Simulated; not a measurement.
SCF log, MnPt3

System: MnPt3, a measured crystal structure (space group Pm-3m, primitive cell doubled); the cell holds 8 atoms. Source: COD entry 1523341; it may be a high-temperature, high-pressure or metastable form.

These are results of DFT, PBE, PAW, plane waves, scalar-relativistic, not measurements.

Input file:

```yaml
crystal:
  lattice:
    - [3.9, 0.0, 0.0]
    - [0.0, 3.9, 0.0]
    - [0.0, 0.0, 7.8]
  atoms:
    - { symbol: Mn, position: [0.0, 0.0, 0.0], spin: 4.5, spin_axis: [1.539, 0.0, 4.229] }
    - { symbol: Mn, position: [0.0, 0.0, 0.5], spin: 4.5, spin_axis: [1.539, 0.0, -4.229] }
    - { symbol: Pt, position: [0.0, 0.5, 0.25] }
    - { symbol: Pt, position: [0.0, 0.5, 0.75] }
    - { symbol: Pt, position: [0.5, 0.0, 0.25] }
    - { symbol: Pt, position: [0.5, 0.0, 0.75] }
    - { symbol: Pt, position: [0.5, 0.5, 0.0] }
    - { symbol: Pt, position: [0.5, 0.5, 0.5] }
hamiltonian:
  xc: pbe
  pseudopotentials: { kind: paw }
  noncollinear_xc: multicollinear
basis:
  ecutwfc: 420
kpoints:
  mp_grid: { grid: [4, 4, 2] }
scf:
  occupations: { method: gaussian, width: 0.1 }
  lower_state_search: "off"
  max_iter: 150
output:
  forces: true
  stress: true
magnetization:
  noncollinear: true
```

Command:
```sh
dft run input.yaml --threads 4 --pin off --max-ram 9216MiB --backend cpu --events-out ev --progress --plain --runs-dir out
```

Output (shortened):

```
Pseudopotentials: kind: paw
Pseudopotential: Mn, paw, valence charge 15, recommended cutoff 420 eV (normal), Mn.paw
Pseudopotential: Pt, paw, valence charge 18, recommended cutoff 420 eV (normal), Pt.paw
Functional definition: PBE
Crystal: 8 atoms, lattice volume = 118.638 Å³
Basis set: ecut = 420 eV, 2355 PW (Γ), exchange–correlation on 54×54×108 points (8 copies of the dense FFT grid, shifted against one another)
Bands: 166, of which v1, the nominal top of the filled ones, is band 138 counted from 1 (137 counted from 0)
Symmetry: 32 space group operations + 32 with time reversal
Moments: of one size on atoms that these operations exchange, one fixing the others by the rotation that the starting moments gave each, and all in one plane where the starting moments lie in one or along one axis (crystal.symmetry.detect: false holds none)
k-points: 12 of 32
Non-local potential: Mn, projectors of the file, l = 0: 3, l = 1: 2, l = 2: 3, l = 3: 1
Non-local potential: Pt, projectors of the file, l = 0: 3, l = 1: 2, l = 2: 2, l = 3: 1
Initial density: superposition of atomic densities (chi_scale 0.1, normalization cell, long waves kept (reshape's long-wave potential 0.00 eV rms))
Starting moments: Σ|m| = 9 μB on 2 of 8 sites
Initial wavefunctions: pseudopotential atomic-orbital guess
Functional: x = pbe(κ = 0.804, μ = 0.2195149727645171), c = pbe(β = 0.06672455060314922)
SCF iter   1: F=—  HF=-82965.235787 eV  |F-HF|=—  |Δ(HF+E_count)|=         —  Δρ=4.70e-1  dr2=3.76e2  dr2_m=2.81e1  ethr=3.10e-3  |M|=1.30e0 ∫|m|=2.80e0 μB  |m|>n=0.0e0 m-floor=0.0e0 τ_xc=3.5e-3 mc-row=0.0e0  β_m=0.30  ⟨swp⟩=4.5  Hψ=5733  notcnv=0  defer=30
preconditioner: auto → Kerker (q_TF=auto, 2.798 Å⁻¹)  [metal: Δε(μ)=0.019 eV  Ē_g=6.794 eV  σ=0.100 eV  W_gap=0.11  n_scr=46 (ndim 8)  ℏωp=29.3 eV  f_vac=0.000  D(μ)=15.51/eV (n_scr^D=232)]
spin=Noncollinear: Kerker preconditioning applied to the charge; magnetization (m_x, m_y, m_z) channels mix plain (no charge-response kernel on spin).
SCF iter   2: F=—  HF=-82947.406581 eV  |F-HF|=—  |Δ(HF+E_count)|=    1.78e1  Δρ=2.82e-1  dr2=8.27e1  dr2_m=3.44e0  ethr=3.10e-3  |M|=2.31e0 ∫|m|=5.53e0 μB  |m|>n=0.0e0 m-floor=0.0e0 τ_xc=4.1e-3 mc-row=0.0e0  β_m=0.30  ⟨swp⟩=4.0  Hψ=4253  notcnv=0  defer=198
SCF iter   3: F=—  HF=-82939.291835 eV  |F-HF|=—  |Δ(HF+E_count)|=    8.11e0  Δρ=6.83e-2  dr2=5.02e0  dr2_m=4.38e-1  ethr=3.10e-3  |M|=2.83e0 ∫|m|=7.46e0 μB  |m|>n=0.0e0 m-floor=0.0e0 τ_xc=1.4e-2 mc-row=0.0e0  β_m=1.00  ⟨swp⟩=4.0  Hψ=4242  notcnv=0  defer=202
SCF iter   4: F=—  HF=-82938.885413 eV  |F-HF|=—  |Δ(HF+E_count)|=   4.06e-1  Δρ=6.44e-2  dr2=4.09e0  dr2_m=1.23e0  ethr=3.10e-3  |M|=3.28e0 ∫|m|=8.14e0 μB  |m|>n=0.0e0 m-floor=0.0e0 τ_xc=7.0e-2 mc-row=0.0e0  β_m=1.00  ⟨swp⟩=3.8  Hψ=4032  notcnv=0  defer=210
SCF iter   5: F=—  HF=-82938.264498 eV  |F-HF|=—  |Δ(HF+E_count)|=   6.21e-1  Δρ=3.74e-2  dr2=2.04e-1  dr2_m=3.88e-1  ethr=2.96e-3  |M|=3.28e0 ∫|m|=8.18e0 μB  |m|>n=0.0e0 m-floor=0.0e0 τ_xc=6.9e-2 mc-row=0.0e0  β_m=1.00  ⟨swp⟩=3.2  Hψ=3199  notcnv=0  defer=209
SCF iter   6: F=—  HF=-82938.394133 eV  |F-HF|=—  |Δ(HF+E_count)|=   1.30e-1  Δρ=2.77e-2  dr2=2.56e-1  dr2_m=2.11e-1  ethr=1.48e-4  |M|=3.31e0 ∫|m|=8.26e0 μB  |m|>n=0.0e0 m-floor=0.0e0 τ_xc=6.2e-2 mc-row=0.0e0  β_m=1.00  ⟨swp⟩=2.8  Hψ=3460  notcnv=0  defer=221
SCF iter   7: F=—  HF=-82938.414386 eV  |F-HF|=—  |Δ(HF+E_count)|=   2.03e-2  Δρ=2.73e-2  dr2=6.99e-3  dr2_m=2.07e-1  ethr=1.48e-4  |M|=3.41e0 ∫|m|=8.44e0 μB  |m|>n=0.0e0 m-floor=0.0e0 τ_xc=5.6e-2 mc-row=0.0e0  β_m=1.00  ⟨swp⟩=2.2  Hψ=2860  notcnv=0  defer=221
SCF iter   8: F=—  HF=-82938.452241 eV  |F-HF|=—  |Δ(HF+E_count)|=   3.79e-2  Δρ=2.16e-2  dr2=3.28e-3  dr2_m=1.27e-1  ethr=5.07e-6  |M|=3.44e0 ∫|m|=8.52e0 μB  |m|>n=0.0e0 m-floor=0.0e0 τ_xc=5.3e-2 mc-row=0.0e0  β_m=0.30  ⟨swp⟩=2.1  Hψ=3302  notcnv=0  defer=228
[... 25 iterations left out ...]
SCF iter  34: F=—  HF=-82938.524538 eV  |F-HF|=—  |Δ(HF+E_count)|=   1.88e-4  Δρ=1.13e-2  dr2=1.37e-3  dr2_m=3.52e-2  ethr=7.95e-9  |M|=6.38e-1 ∫|m|=8.53e0 μB  |m|>n=0.0e0 m-floor=0.0e0 τ_xc=1.2e-2 mc-row=0.0e0  β_m=0.14  ⟨swp⟩=5.2  Hψ=6680  notcnv=0  defer=238  recentre
SCF iter  35: F=—  HF=-82938.529448 eV  |F-HF|=—  |Δ(HF+E_count)|=   4.91e-3  Δρ=8.05e-3  dr2=1.26e-3  dr2_m=1.79e-2  ethr=7.95e-9  |M|=6.04e-1 ∫|m|=8.49e0 μB  |m|>n=0.0e0 m-floor=0.0e0 τ_xc=1.5e-2 mc-row=0.0e0  β_m=0.16  ⟨swp⟩=2.7  Hψ=4084  notcnv=0  defer=234
SCF iter  36: F=—  HF=-82938.526881 eV  |F-HF|=—  |Δ(HF+E_count)|=   2.57e-3  Δρ=1.34e-3  dr2=9.64e-5  dr2_m=6.75e-4  ethr=7.95e-9  |M|=2.15e0 ∫|m|=8.62e0 μB  |m|>n=0.0e0 m-floor=0.0e0 τ_xc=2.1e-2 mc-row=0.0e0  β_m=0.10  ⟨swp⟩=5.3  Hψ=6603  notcnv=0  defer=234
SCF iter  37: F=—  HF=-82938.524093 eV  |F-HF|=—  |Δ(HF+E_count)|=   2.79e-3  Δρ=2.61e-3  dr2=5.70e-5  dr2_m=2.09e-3  ethr=7.95e-9  |M|=2.47e0 ∫|m|=8.64e0 μB  |m|>n=0.0e0 m-floor=0.0e0 τ_xc=2.9e-2 mc-row=0.0e0  β_m=0.07  ⟨swp⟩=3.2  Hψ=4733  notcnv=0  defer=242  recentre
SCF iter  38: F=—  HF=-82938.532135 eV  |F-HF|=—  |Δ(HF+E_count)|=   8.04e-3  Δρ=1.31e-3  dr2=5.60e-4  dr2_m=8.48e-4  ethr=7.95e-9  |M|=1.20e0 ∫|m|=8.50e0 μB  |m|>n=0.0e0 m-floor=0.0e0 τ_xc=1.8e-2 mc-row=0.0e0  β_m=0.06  ⟨swp⟩=5.1  Hψ=6369  notcnv=0  defer=242
SCF iter  39: F=—  HF=-82938.530258 eV  |F-HF|=—  |Δ(HF+E_count)|=   1.88e-3  Δρ=1.20e-3  dr2=3.34e-4  dr2_m=4.24e-4  ethr=7.95e-9  |M|=1.60e0 ∫|m|=8.55e0 μB  |m|>n=0.0e0 m-floor=0.0e0 τ_xc=2.0e-2 mc-row=0.0e0  ⟨swp⟩=8.6  Hψ=9573  notcnv=0
Mixer restart at iter 39: flushing history
iteration 39: the SCF's residuals had fallen too slowly under its mixing. It goes on by minimising its free energy, and can end on another state than longer mixing would; under `scf.algorithm: density_mixing` no SCF does so, but by `scf.convergence.dm_fallback`
SCF iter  40: F=—  HF=-82938.530561 eV  |F-HF|=—  |Δ(HF+E_count)|=   3.03e-4  Δρ=1.28e-3  dr2=2.97e-5  dr2_m=4.54e-4  ethr=7.95e-9  |M|=1.56e0 ∫|m|=8.53e0 μB  |m|>n=0.0e0 m-floor=0.0e0 τ_xc=1.7e-2 mc-row=0.0e0  ⟨swp⟩=3.6  Hψ=8291  notcnv=0
SCF iter  41: F=—  HF=-82938.534124 eV  |F-HF|=—  |Δ(HF+E_count)|=   3.56e-3  Δρ=7.91e-4  dr2=4.85e-4  dr2_m=2.53e-4  ethr=7.95e-9  |M|=7.45e-1 ∫|m|=8.43e0 μB  |m|>n=0.0e0 m-floor=0.0e0 τ_xc=9.1e-3 mc-row=0.0e0  ⟨swp⟩=5.8  Hψ=9134  notcnv=0
SCF iter  42: F=—  HF=-82938.535119 eV  |F-HF|=—  |Δ(HF+E_count)|=   9.96e-4  Δρ=2.98e-4  dr2=1.10e-4  dr2_m=1.10e-5  ethr=7.95e-9  |M|=2.98e-2 ∫|m|=8.37e0 μB  |m|>n=0.0e0 m-floor=0.0e0 τ_xc=7.6e-4 mc-row=0.0e0  ⟨swp⟩=5.9  Hψ=7593  notcnv=0
SCF iter  43: F=—  HF=-82938.535110 eV  |F-HF|=—  |Δ(HF+E_count)|=   9.46e-6  Δρ=8.44e-5  dr2=7.41e-6  dr2_m=1.26e-6  ethr=7.95e-9  |M|=3.12e-2 ∫|m|=8.37e0 μB  |m|>n=0.0e0 m-floor=0.0e0 τ_xc=3.9e-4 mc-row=0.0e0  ⟨swp⟩=3.1  Hψ=6689  notcnv=0
SCF iter  44: F=—  HF=-82938.535108 eV  |F-HF|=—  |Δ(HF+E_count)|=   1.74e-6  Δρ=3.34e-5  dr2=6.38e-7  dr2_m=3.12e-7  ethr=5.37e-9  |M|=3.17e-2 ∫|m|=8.37e0 μB  |m|>n=0.0e0 m-floor=0.0e0 τ_xc=3.7e-4 mc-row=0.0e0  ⟨swp⟩=2.4  Hψ=4930  notcnv=0
SCF iter  45: F=—  HF=-82938.535110 eV  |F-HF|=—  |Δ(HF+E_count)|=   1.92e-6  Δρ=9.33e-6  dr2=1.61e-7  dr2_m=2.33e-8  ethr=4.62e-10  |M|=9.00e-3 ∫|m|=8.37e0 μB  |m|>n=0.0e0 m-floor=0.0e0 τ_xc=1.2e-4 mc-row=0.0e0  ⟨swp⟩=3.0  Hψ=6201  notcnv=0
SCF iter  46: F=-82938.535110 eV  HF=-82938.535110 eV  |F-HF|=1.04e-8  |Δ(HF+E_count)|=  3.64e-10  Δρ=8.06e-6  dr2=1.59e-8  dr2_m=1.85e-8  ethr=7.25e-11  |M|=8.78e-3 ∫|m|=8.37e0 μB  |m|>n=0.0e0 m-floor=0.0e0 τ_xc=9.6e-5 mc-row=0.0e0  ⟨swp⟩=2.0  Hψ=6228  notcnv=0
SCF iter  47: F=-82938.535110 eV  HF=-82938.535110 eV  |F-HF|=1.05e-8  |Δ(HF+E_count)|=  1.46e-11  Δρ=8.06e-6  dr2=1.60e-8  dr2_m=1.86e-8  ethr=1.15e-11  |M|=8.78e-3 ∫|m|=8.37e0 μB  |m|>n=0.0e0 m-floor=0.0e0 τ_xc=9.6e-5 mc-row=0.0e0  ⟨swp⟩=1.9  Hψ=5825  notcnv=0
SCF 1 converged in 47 iterations: F = -82938.535110 eV  dr2 = 1.60e-8
  greatest PAW one-centre occupation: 1.000 electrons in one spin orbital (limit 2), on the Pt atom at site 5 (counted from 0), in its partial waves of l = 0
SCF converged after 47 iterations
Stability not told: the SCF's own minimisation came to no verdict on its close; the lowest value that the minimisation read is 3.3e-2 (residual 7.2e-4): no lower mode is shown, and none is ruled out
Magnetization: |M| = 0.0088 μB,  M = (+0.0088, -0.0000, -0.0000) μB
Absolute magnetization: 8.3937 μB (∫|m|, with the PAW one-centre terms)
  site 0: m = (+0.0035, -0.0000, +3.7940) μB, |m| = 3.7940 μB  (R = 1.14 Å)
  site 1: m = (+0.0035, +0.0000, -3.7940) μB, |m| = 3.7940 μB  (R = 1.14 Å)
  site 2: m = (+0.0003, -0.0000, -0.0000) μB, |m| = 0.0003 μB  (R = 1.14 Å)
  site 3: m = (+0.0003, +0.0000, +0.0000) μB, |m| = 0.0003 μB  (R = 1.14 Å)
  site 4: m = (+0.0003, -0.0000, -0.0000) μB, |m| = 0.0003 μB  (R = 1.14 Å)
  site 5: m = (+0.0003, +0.0000, +0.0000) μB, |m| = 0.0003 μB  (R = 1.14 Å)
  site 6: m = (+0.0003, -0.0000, +0.0682) μB, |m| = 0.0682 μB  (R = 1.14 Å)
  site 7: m = (+0.0003, +0.0000, -0.0682) μB, |m| = 0.0682 μB  (R = 1.14 Å)
Free energy (F): -82938.535110 eV
Harris-Foulkes:  -82938.535110 eV  (|F-HF|=1.05e-8)
Internal energy: -82938.494374 eV  (E = F + TS)
E sigma→0 (E₀):  -82938.514742 eV
Entropy (-TS):   -0.040736 eV (-5.092 meV/atom)
Fermi energy:    21.270636 eV
--- Per-component energies (eV) ---
  E_band       = -1262.298021
  E_kinetic    = 4430.271837
  E_local      = -12512.662106  (includes V_loc(G=0)·N_el)
  E_nonlocal   = 1689.139433
  E_hartree    = 4789.151999
  E_xc         = -1799.229295
  E_vxc        = -2109.603912  (∫ρ·V_xc dr)
  E_paw        = -59330.058065  (= ΣΔE_a)
  E_vpaw       = -2337.731265  (= ΣTr[D̂ρ^β])
  E_aug_tail   = 0.001096  (compensation charges beyond the density's cutoff)
  E_ewald      = -20205.109272
  E_smearing   = -0.040736  (= −TS)
  E_closure    = 0.000000  (closes the sum)
  Σ components = -82938.535110   (vs F -82938.535110, Δ=0.00e0)
--- Forces (eV/Å), atoms counted from 1 ---
  atom   1  Mn     0.00000000    -0.00000000     0.00000000
  atom   2  Mn     0.00000000     0.00000000     0.00000000
  atom   3  Pt     0.00000000     0.00000000     0.00000000
  atom   4  Pt     0.00000000    -0.00000000    -0.00000000
  atom   5  Pt     0.00000000     0.00000000     0.00000000
  atom   6  Pt     0.00000000    -0.00000000     0.00000000
  atom   7  Pt    -0.00000000     0.00000000     0.00000000
  atom   8  Pt    -0.00000000     0.00000000     0.00000000
  max |Σ_I F_I| component: 1.75e-27 eV/Å
--- Stress (GPa, compression-positive) ---
        4.224690       0.000000       0.000000
       -0.000000       4.224690       0.000000
        0.000000       0.000000       4.695883
  P = ⅓ Tr σ = 4.3818 GPa (43.818 kbar)
--- Band table (eV; the first three rows and the last of 12) ---
k-point 0: bands = ["-77.0809", "-77.0809", "-77.0381", "-77.0380", "-77.0092", "-77.0090", "-77.0027", "-77.0025", "-76.9852", "-76.9852", "-76.9850", "-76.9850", "-59.5980", "-59.5980", "-55.4636", "-55.4636", "-31.4389", "-31.4387", "-31.4201", "-31.4201", "-31.4199", "-31.4199", "-31.3372", "-31.3372", "-31.3370", "-31.3370", "-31.2964", "-31.2961", "-31.2696", "-31.2696", "-31.2695", "-31.2695", "-31.2407", "-31.2405", "-31.1997", "-31.1997", "-31.1995", "-31.1995", "-31.1900", "-31.1898", "-31.1865", "-31.1863", "-31.0956", "-31.0956", "-31.0953", "-31.0953", [...]
k-point 1: bands = ["-77.0808", "-77.0808", "-77.0385", "-77.0385", "-77.0071", "-77.0071", "-77.0042", "-77.0042", "-76.9852", "-76.9852", "-76.9850", "-76.9850", "-59.5980", "-59.5980", "-55.4636", "-55.4636", "-31.4056", "-31.4056", "-31.3967", "-31.3967", "-31.3967", "-31.3967", "-31.3792", "-31.3792", "-31.3792", "-31.3792", "-31.3749", "-31.3749", "-31.2423", "-31.2423", "-31.2423", "-31.2423", "-31.2065", "-31.2065", "-31.2065", "-31.2065", "-31.1883", "-31.1883", "-31.1880", "-31.1880", "-31.1545", "-31.1545", "-31.1342", "-31.1342", "-31.0870", "-31.0870", [...]
k-point 2: bands = ["-77.0802", "-77.0802", "-77.0368", "-77.0368", "-77.0057", "-77.0055", "-77.0012", "-77.0010", "-76.9887", "-76.9886", "-76.9885", "-76.9884", "-59.5980", "-59.5980", "-55.4636", "-55.4636", "-31.4179", "-31.4178", "-31.3983", "-31.3981", "-31.3825", "-31.3823", "-31.3780", "-31.3778", "-31.3413", "-31.3411", "-31.3034", "-31.3032", "-31.2667", "-31.2666", "-31.2393", "-31.2391", "-31.2193", "-31.2191", "-31.2079", "-31.2078", "-31.1992", "-31.1990", "-31.1955", "-31.1953", "-31.1326", "-31.1325", "-31.1301", "-31.1299", "-31.1197", "-31.1195", [...]
k-point 11: bands = ["-77.0787", "-77.0787", "-77.0335", "-77.0335", "-76.9971", "-76.9971", "-76.9971", "-76.9971", "-76.9970", "-76.9970", "-76.9970", "-76.9970", "-59.5979", "-59.5979", "-55.4634", "-55.4634", "-31.4969", "-31.4969", "-31.4795", "-31.4795", "-31.3667", "-31.3667", "-31.3667", "-31.3667", "-31.3455", "-31.3455", "-31.3438", "-31.3438", "-31.3298", "-31.3298", "-31.3298", "-31.3298", "-31.2046", "-31.2046", "-31.1721", "-31.1721", "-31.1441", "-31.1441", "-31.1441", "-31.1441", "-31.1228", "-31.1228", "-31.1228", "-31.1228", "-31.0955", "-31.0955", [...]
```

The mesh is too coarse to rank close states of a metal with certainty: differences of some tens of meV/atom may change, at times in sign. The program warns that the starting moments weren't kept.

The run took 4.3 min on 4 threads of Arm Neoverse V1, with other jobs on the host, peak memory 2.1 GiB.
